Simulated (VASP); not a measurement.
# TaN (Fm-3m) in VASP: notebook

The runs below take TaN through single point, with PBEsol+U, PBE+U.

Everything below comes from runs of VASP 6.6.1. Logs are shortened: lines on timing, memory, paths and dates and some standing lists are left out, and cuts for length are marked.

**1. Starting point**

It takes space group Fm-3m (No. 225, cubic). Conventional cell: a = 4.358 Å, b = 4.358 Å, c = 4.358 Å, α = 90.00°, β = 90.00°, γ = 90.00°. Around Ta (site symmetry m-3m) lie 6 N at 2.18 Å. N (site symmetry m-3m) is surrounded by 6 Ta at 2.18 Å.

**2. Single point, PBEsol+U, collinear spin, ferromagnetic start**

File INCAR:

```
ALGO     = Normal         # electronic algorithm
EDIFF    = 1E-6           # SCF threshold, eV
ENCUT    = 520            # plane-wave cutoff, eV
GGA      = PS             # functional
ISIF     = 2              # what is computed and relaxed
ISMEAR   = 0              # smearing method
ISPIN    = 2              # spin polarisation
LASPH    = True           # aspherical terms in the spheres
LCHARG   = False          # write CHGCAR
LDAU     = True           # DFT+U
LDAUJ    = 0 0          
LDAUL    = 2 -1           # shell
LDAUPRINT= 1            
LDAUTYPE = 2            
LDAUU    = 6 0            # U, eV
LMAXMIX  = 4              # l up to which the mixer works
LORBIT   = 11             # projections on sites
LREAL    = False          # projectors in reciprocal space
LWAVE    = False          # write WAVECAR
MAGMOM   = 0.5 0          # initial moments
NBANDS   = 19             # bands
NELM     = 80             # most SCF steps
NUPDOWN  = 4              # fixed moment
PREC     = Accurate       # precision mode
SIGMA    = 0.05           # smearing width, eV
```

File KPOINTS:

```
k-points
0
Gamma
  7 7 7
```

File POSCAR:

```
TaN
1.0
    0.0000000000      2.1790013100      2.1790013100
    2.1790013100      0.0000000000      2.1790013100
    2.1790013100      2.1790013100      0.0000000000
Ta N
1 1
Direct
    0.5000000000      0.5000000000      0.5000000000
    0.0000000000      0.0000000000      0.0000000000
```

Potentials or basis: VASP PAW PBE potentials, release 64 (Ta_pv, N).

On the command line:

```sh
cat potpaw_PBE.64/Ta_pv/POTCAR potpaw_PBE.64/N/POTCAR > POTCAR
mpirun -np 1 vasp_std > vasp.out
```

OUTCAR:

```text
EDIFF = 1E-6
   ENCUT = 520
   GGA = PS
   ISIF = 2
   ISMEAR = 0
   ISPIN = 2
   LASPH = True
   LORBIT = 11
   LREAL = False
   NELM = 80
   NUPDOWN = 4
   PREC = Accurate

 ion  position               nearest neighbor table
   1  0.500  0.500  0.500-   2 2.18   2 2.18   2 2.18   2 2.18   2 2.18   2 2.18
   2  0.000  0.000  0.000-   1 2.18   1 2.18   1 2.18   1 2.18   1 2.18   1 2.18

  LATTYP: Found a face centered cubic cell.
 ALAT       =     4.3580026200

  Lattice vectors:

 A1 = (   0.0000000000,   2.1790013100,   2.1790013100)
 A2 = (   2.1790013100,   0.0000000000,   2.1790013100)
 A3 = (   2.1790013100,   2.1790013100,   0.0000000000)

Analysis of symmetry for initial positions (statically):
=====================================================================
 Subroutine PRICEL returns:
 Original cell was already a primitive cell.

 Routine SETGRP: Setting up the symmetry group for a
 face centered cubic supercell.

 Subroutine GETGRP returns: Found 48 space group operations
 (whereof 48 operations were pure point group operations)
 out of a pool of 48 trial point group operations.

The static configuration has the point symmetry O_h .

Analysis of symmetry for dynamics (positions and initial velocities):
=====================================================================
 Subroutine PRICEL returns:
 Original cell was already a primitive cell.

 Routine SETGRP: Setting up the symmetry group for a
 face centered cubic supercell.

 Subroutine GETGRP returns: Found 48 space group operations
 (whereof 48 operations were pure point group operations)
 out of a pool of 48 trial point group operations.

The dynamic configuration has the point symmetry O_h .

Analysis of structural, dynamic, and magnetic symmetry:
=====================================================================
 Subroutine PRICEL returns:
 Original cell was already a primitive cell.

 Routine SETGRP: Setting up the symmetry group for a
 face centered cubic supercell.

 Subroutine GETGRP returns: Found 48 space group operations
 (whereof 48 operations were pure point group operations)
 out of a pool of 48 trial point group operations.

The overall configuration has the point symmetry O_h .

 Subroutine INISYM returns: Found 48 space group operations
 (whereof 48 operations are pure point group operations),
 and found     1 'primitive' translations

----------------------------------------------------------------------------------------

                                     Primitive cell

  volume of cell :      20.6920

  direct lattice vectors                    reciprocal lattice vectors
     0.000000000  2.179001310  2.179001310    -0.229462918  0.229462918  0.229462918
     2.179001310  0.000000000  2.179001310     0.229462918 -0.229462918  0.229462918
     2.179001310  2.179001310  0.000000000     0.229462918  0.229462918 -0.229462918

  length of vectors
     3.081573205  3.081573205  3.081573205     0.397441433  0.397441433  0.397441433

  position of ions in fractional coordinates (direct lattice)
     0.500000000  0.500000000  0.500000000
     0.000000000  0.000000000  0.000000000

  ion indices of the primitive-cell ions
   primitive index   ion index
                 1           1
                 2           2

----------------------------------------------------------------------------------------

 KPOINTS: k-points

Automatic generation of k-mesh.
 Grid dimensions read from file:
 generate k-points for:    7    7    7

 Generating k-lattice:

  Cartesian coordinates                     Fractional coordinates (reciprocal lattice)
    -0.032780417  0.032780417  0.032780417     0.142857143  0.000000000  0.000000000
     0.032780417 -0.032780417  0.032780417     0.000000000  0.142857143  0.000000000
     0.032780417  0.032780417 -0.032780417     0.000000000  0.000000000  0.142857143

  Length of vectors
     0.056777348  0.056777348  0.056777348
[... 45 lines left out ...]
   LSORBIT =      F    spin-orbit coupling
   LASPH  =      T    aspherical Exc in radial PAW
   ENCUT  =  520.0 eV  38.22 Ry    6.18 a.u.   5.73  5.73  5.73*2*pi/ulx,y,z
   NELM   =     80;   NELMIN=  2; NELMDL= -5     # of ELM steps
   EDIFF  = 0.1E-05   stopping-criterion for ELM
   LREAL  =      F    real-space projection
   EDIFFG = 0.1E-04   stopping-criterion for IOM
   NSW    =      0    number of steps for IOM
   IBRION =     -1    ionic relax: 0-MD 1-quasi-New 2-CG
   NFREE  =      0    steps in history (QN), initial steepest desc. (CG)
   ISIF   =      2    stress and relaxation
   ISYM   =      2    0-nonsym 1-usesym 2-fastsym
   POTIM  = 0.5000    time-step for ionic-motion
   TEBEG  =    0.0;   TEEND  =   0.0 temperature during run
   PSTRESS=    0.0 pullay stress
   NELECT =      16.0000    total number of electrons
   NUPDOWN=       4.0000    fix difference up-down
   EMIN   =  10.00;   EMAX   =-10.00  energy-range for DOS
   EFERMI =   0.00;   METHOD = LEGACY
   ISMEAR =     0;   SIGMA  =   0.05  broadening in eV -4-tet -1-fermi 0-gaus
   EFERMI_NEDOS =   21; number of points for ismear=-14 and -15
   IALGO  =     38    algorithm
   IMIX   =      4    mixing-type and parameters
     AMIX     =   0.40;   BMIX     =  1.00
     AMIX_MAG =   1.60;   BMIX_MAG =  1.00
  volume/ion in A,a.u.               =      10.35        69.82
  Fermi-wavevector in a.u.,A,eV,Ry     =   1.502614  2.839528 30.719885  2.257848
  Thomas-Fermi vector in A             =   2.613831
   LORBIT       =     11    0 simple, 1 ext, 2 COOP (PROOUT), +10 PAW based schemes
 LDA+U is selected, type is set to LDAUTYPE =  2
   angular momentum for each species LDAUL =     2   -1
   U (eV)           for each species LDAUU =   6.0  0.0
   J (eV)           for each species LDAUJ =   0.0  0.0
   GGA     = PS    functional components
   LHFCALC =     F    Hartree Fock is set to
   AEXX    =    0.0000 exact exchange contribution
   IVDW    =     0    specifies the selected vdW correction
   LEPSILON=     F    determine dielectric tensor
   LRPA    =     F    only Hartree local field effects (RPA)
 spin polarized calculation
 Gauss-broadening in eV      SIGMA  =   0.05
  energy-cutoff  :      520.00
  volume of cell :       20.69
 maximum number of plane-waves:       567
   NGX = 11   NGY = 11   NGZ = 11

 number of electron      16.0000000 magnetization       5.3260916

 Free energy of the ion-electron system (eV)
  ---------------------------------------------------
  ext. energy  EPLUGINS =         0.00000000
  ---------------------------------------------------
  free energy    TOTEN  =        -7.22762456 eV

  energy without entropy =       -7.22182619  energy(sigma->0) =       -7.22472537

atom =   1  type =  1  l = 2

 onsite density matrix

spin component  1

  0.7361 -0.0000  0.0000 -0.0000 -0.0000
 -0.0000  0.7361 -0.0000  0.0000  0.0000
  0.0000 -0.0000  0.1784 -0.0000  0.0000
 -0.0000  0.0000 -0.0000  0.7361  0.0000
 -0.0000  0.0000  0.0000  0.0000  0.1784

spin component  2

  0.0307 -0.0000  0.0000 -0.0000  0.0000
 -0.0000  0.0307 -0.0000  0.0000  0.0000
  0.0000 -0.0000  0.1231 -0.0000 -0.0000
 -0.0000  0.0000 -0.0000  0.0307  0.0000
  0.0000  0.0000 -0.0000  0.0000  0.1231

 occupancies and eigenvectors

  o =  0.0307  v =  0.0000  0.0000  0.0000  0.0000  0.0000  1.0000  0.0067 -0.0000  0.0037 -0.0000      0.0000  0.0000  0.0000  0.0000  0.0000  0.0000  0.0000  0.0000  0.0000  0.0000
  o =  0.0307  v =  0.0000  0.0000  0.0000  0.0000  0.0000  0.0068 -0.9998  0.0000 -0.0174  0.0000      0.0000  0.0000  0.0000  0.0000  0.0000  0.0000  0.0000  0.0000  0.0000  0.0000
  o =  0.0307  v =  0.0000  0.0000  0.0000  0.0000  0.0000 -0.0035 -0.0175  0.0000  0.9998 -0.0000      0.0000  0.0000  0.0000  0.0000  0.0000  0.0000  0.0000  0.0000  0.0000  0.0000
  o =  0.1231  v =  0.0000  0.0000  0.0000  0.0000  0.0000 -0.0000 -0.0000 -0.0138  0.0000 -0.9999      0.0000  0.0000  0.0000  0.0000  0.0000  0.0000  0.0000  0.0000  0.0000  0.0000
  o =  0.1231  v =  0.0000  0.0000  0.0000  0.0000  0.0000  0.0000 -0.0000  0.9999 -0.0000 -0.0138      0.0000  0.0000  0.0000  0.0000  0.0000  0.0000  0.0000  0.0000  0.0000  0.0000
  o =  0.1784  v =  0.0000  0.0000 -0.0620 -0.0000  0.9981  0.0000  0.0000  0.0000  0.0000  0.0000      0.0000  0.0000  0.0000  0.0000  0.0000  0.0000  0.0000  0.0000  0.0000  0.0000
  o =  0.1784  v =  0.0000 -0.0000  0.9981 -0.0000  0.0620  0.0000  0.0000  0.0000  0.0000  0.0000      0.0000  0.0000  0.0000  0.0000  0.0000  0.0000  0.0000  0.0000  0.0000  0.0000
  o =  0.7361  v =  1.0000  0.0000  0.0000  0.0000  0.0000  0.0000  0.0000  0.0000  0.0000  0.0000      0.0000  0.0000  0.0000  0.0000  0.0000  0.0000  0.0000  0.0000  0.0000  0.0000
  o =  0.7361  v =  0.0000  0.9791 -0.0000  0.2034  0.0000  0.0000  0.0000  0.0000  0.0000  0.0000      0.0000  0.0000  0.0000  0.0000  0.0000  0.0000  0.0000  0.0000  0.0000  0.0000
  o =  0.7361  v =  0.0000  0.2034 -0.0000 -0.9791 -0.0000  0.0000  0.0000  0.0000  0.0000  0.0000      0.0000  0.0000  0.0000  0.0000  0.0000  0.0000  0.0000  0.0000  0.0000  0.0000

 number of electron      16.0000000 magnetization       4.0000873

 Free energy of the ion-electron system (eV)
  ---------------------------------------------------
  ext. energy  EPLUGINS =         0.00000000
  ---------------------------------------------------
  free energy    TOTEN  =        -9.38005533 eV

  energy without entropy =       -9.37676679  energy(sigma->0) =       -9.37841106

 E-fermi :   4.0331     XC(G=0): -13.4918

 val. band max:       11.7795958983   @ k =  -0.2857   0.4286   0.1429
 cond. band min:       4.0597600999   @ k =  -0.4286   0.4286   0.1429
 fundamental gap:     -7.7198357985
 Fermi energy:        11.8593864887

 spin component 1

 k-point     1 :       0.0000    0.0000    0.0000
  band No.  band energies     occupation
      1     -25.0822      1.00000
      2     -25.0822      1.00000
      3     -25.0820      1.00000
      4     -10.6625      1.00000
      5       4.3204      1.00000
      6       4.3204      1.00000
[... 416 lines left out ...]
      5       0.6002      1.00000
      6       1.5695      1.00000
[... 11 lines left out ...]
     18      28.8676      0.00000
     19      29.7070      0.00000
 Fermi energy:         4.0330942021

 spin component 2

 k-point     1 :       0.0000    0.0000    0.0000
  band No.  band energies     occupation
      1     -23.7112      1.00000
      2     -23.7112      1.00000
      3     -23.7111      1.00000
      4      -8.8955      1.00000
      5       6.0857      0.00000
      6       6.0857      0.00000
[... 417 lines left out ...]
      6       3.7915      1.00000
[... 11 lines left out ...]
     18      31.4529      0.00000
     19      32.4483      0.00000

------------------------ aborting loop because EDIFF is reached ----------------------------------------

  FORCE on cell =-STRESS in cart. coord.  units (eV):
  Direction    XX          YY          ZZ          XY          YZ          ZX
  --------------------------------------------------------------------------------------
  -------------------------------------------------------------------------------------
  Total       14.7162309     14.7162309     14.7162309      0.0000000      0.0000000      0.0000000
  in kB     1139.4747490   1139.4747490   1139.4747490      0.0000000      0.0000000      0.0000000
  external PRESSURE =    1139.4747490 kB  Pullay stress =       0.0000000 kB

 VOLUME and BASIS-vectors are now :
 -----------------------------------------------------------------------------
  energy-cutoff  :      520.00
  volume of cell :       20.69
      direct lattice vectors                 reciprocal lattice vectors
     0.000000000  2.179001310  2.179001310    -0.229462918  0.229462918  0.229462918
     2.179001310  0.000000000  2.179001310     0.229462918 -0.229462918  0.229462918
     2.179001310  2.179001310  0.000000000     0.229462918  0.229462918 -0.229462918

 POSITION                                       TOTAL-FORCE (eV/Angst)
 -----------------------------------------------------------------------------------
      2.17900      2.17900      2.17900        -0.000000     -0.000000     -0.000000
      0.00000      0.00000      0.00000         0.000000      0.000000      0.000000
 -----------------------------------------------------------------------------------
    total drift:                                0.000000     -0.000000     -0.000000

  FREE ENERGIE OF THE ION-ELECTRON SYSTEM (eV)
  ---------------------------------------------------
  free  energy   TOTEN  =        -9.3800553308 eV

  energy  without entropy=       -9.3767667920  energy(sigma->0) =       -9.37841106

 total charge

# of ion       s       p       d       tot
------------------------------------------
    1        0.280   6.173   2.853   9.307
    2        1.276   2.477   0.000   3.753
--------------------------------------------------
tot          1.557   8.650   2.853  13.060

 magnetization (x)

# of ion       s       p       d       tot
------------------------------------------
    1        0.026   0.052   2.198   2.276
    2        0.030   0.783   0.000   0.812
--------------------------------------------------
tot          0.056   0.835   2.198   3.088
```

Wall time 15 s (1 thread of Intel Xeon Platinum 8259CL at 2.50GHz (Skylake/Cascade Lake), shared host); peak memory 0.15 GiB.

What came out:

| Property | Result |
| --- | --- |
| Free energy | -9.3801 eV |
| Pressure | 113.9 GPa |
| Net moment | 4.00 μB per cell |
| Site moments | Ta +2.28; N +0.81 μB |
| Valence electrons inside the program's atomic spheres | Ta 9.31; N 3.75 |

Eigenvalues of the final occupation matrices:
```tsv
site	spin	trace	eigenvalues
site 1 d	1	2.57	0.18 0.18 0.74 0.74 0.74
site 1 d	2	0.34	0.03 0.03 0.03 0.12 0.12
```

Caveat: the moment is held away from its start; the pressure on the cell as given is tens of GPa; the PAW data sets were made with another functional, which shifts forces and pressure a little; the total moment is fixed, so each spin has its own Fermi level. Spin-orbit coupling is left out, which matters for the levels of Ta.

**3. Single point, PBE+U, collinear spin, ferromagnetic start**

File INCAR:

```
PREC = Accurate ; ENCUT = 520
EDIFF = 1E-7 ; ISMEAR = 0
SIGMA = 0.05 ; LREAL = False
LASPH = True ; NELM = 100
ALGO = Normal ; ISIF = 2
LWAVE = False ; LCHARG = False
ISPIN = 2 ; MAGMOM = 0.5 0
LORBIT = 11 ; LMAXMIX = 4
LDAU = True ; LDAUTYPE = 2
LDAUL = 2 -1 ; LDAUU = 7 0
LDAUJ = 0 0 ; LDAUPRINT = 1
GGA = PE
```

File KPOINTS:

```
Automatic mesh
0
Gamma
  7 7 7
```

POSCAR is that of step 2.

Potentials or basis: VASP PAW PBE potentials, release 64 (Ta_pv, N).

On the command line:

```sh
cat potpaw_PBE.64/Ta_pv/POTCAR potpaw_PBE.64/N/POTCAR > POTCAR
mpirun -np 1 vasp_std > vasp.out
```

Wall time 19 s (1 thread of Intel Xeon Platinum 8375C at 2.90GHz (Ice Lake), shared host); peak memory 0.14 GiB.

Results (log left out):

| Item | Value |
| --- | --- |
| Free energy | -15.4473 eV |
| Pressure | 38.9 GPa |
| Band gap on the k mesh | none (metal or under the smearing width) |
| Net moment | 0.00 μB per cell |
| Valence electrons inside the program's atomic spheres | Ta 8.79; N 3.85 |

Levels at points of the mesh, in eV from the Fermi level:
Spin up:
```csv
k point,band 6,band 7,band 8,band 9,band 10,band 11
"(0.00, 0.00, 0.00)",-4.49,-4.49,-2.20,-2.20,-2.20,0.55
```
Spin down:
| k point | band 4 | band 5 | band 6 | band 7 | band 8 | band 9 | band 10 | band 11 | band 12 |
| --- | --- | --- | --- | --- | --- | --- | --- | --- | --- |
| (0.00, 0.00, 0.00) | -19.81 | -4.49 | -4.49 | -4.49 | -2.20 | -2.20 | -2.20 | 0.55 | 0.90 |

Eigenvalues of the final occupation matrices:
```
    site  spin  trace               eigenvalues
site 1 d     1   1.14  0.19 0.19 0.25 0.25 0.25
site 1 d     2   1.14  0.19 0.19 0.25 0.25 0.25
```

Caveat: the pressure on the cell as given is tens of GPa. The state reached can hang on the start; a lower one may exist.

**4. Single point, PBE+U, collinear spin, ferromagnetic start**

File INCAR:

```
SYSTEM = TaN
  ALGO = Fast
  EDIFF = 1E-7
  ENCUT = 520
  GGA = PE
  ISIF = 2
  ISMEAR = 0
  ISPIN = 2
  LASPH = .TRUE.
  LCHARG = .FALSE.
  LDAU = .TRUE.
  LDAUJ = 0 0
  LDAUL = 2 -1
  LDAUPRINT = 1
  LDAUTYPE = 2
  LDAUU = 7 0
  LMAXMIX = 4
  LORBIT = 11
  LREAL = .FALSE.
  LWAVE = .FALSE.
  MAGMOM = 0.5 0
  NBANDS = 19
  NELM = 60
  PREC = Accurate
  SIGMA = 0.05
```

File KPOINTS:

```
k-points
0
G
  7 7 7
  0 0 0
```

POSCAR is that of step 3.

On the command line:

```sh
cat potpaw_PBE.64/Ta_pv/POTCAR potpaw_PBE.64/N/POTCAR > POTCAR
mpirun -np 1 vasp_std > vasp.out
```

Wall time 21 s (1 thread of Intel Xeon Platinum 8375C at 2.90GHz (Ice Lake), shared host); peak memory 0.15 GiB.

Results (log left out):

```yaml
Free_energy: -15.4473 eV
Pressure: 38.9 GPa
Band_gap_on_the_k_mesh: none (metal or under the smearing width)
Net_moment: 0.00 μB per cell
Valence_electrons_inside_the_program's_atomic_spheres: Ta 8.79; N 3.85
```

Levels at points of the mesh, in eV from the Fermi level:
Spin up:
| k point | band 6 | band 7 | band 8 | band 9 | band 10 | band 11 |
| --- | --- | --- | --- | --- | --- | --- |
| (0.00, 0.00, 0.00) | -4.49 | -4.49 | -2.20 | -2.20 | -2.20 | 0.55 |
Spin down:
```csv
k point,band 5,band 6,band 7,band 8,band 9,band 10,band 11,band 12
"(0.00, 0.00, 0.00)",-4.49,-4.49,-4.49,-2.20,-2.20,-2.20,0.55,0.55
```

Eigenvalues of the final occupation matrices:
| site | spin | trace | eigenvalues |
| --- | --- | --- | --- |
| site 1 d | 1 | 1.14 | 0.19 0.19 0.25 0.25 0.25 |
| site 1 d | 2 | 1.14 | 0.19 0.19 0.25 0.25 0.25 |

Caveat: the pressure on the cell as given is tens of GPa.

(Continued in part 2 of 2.)
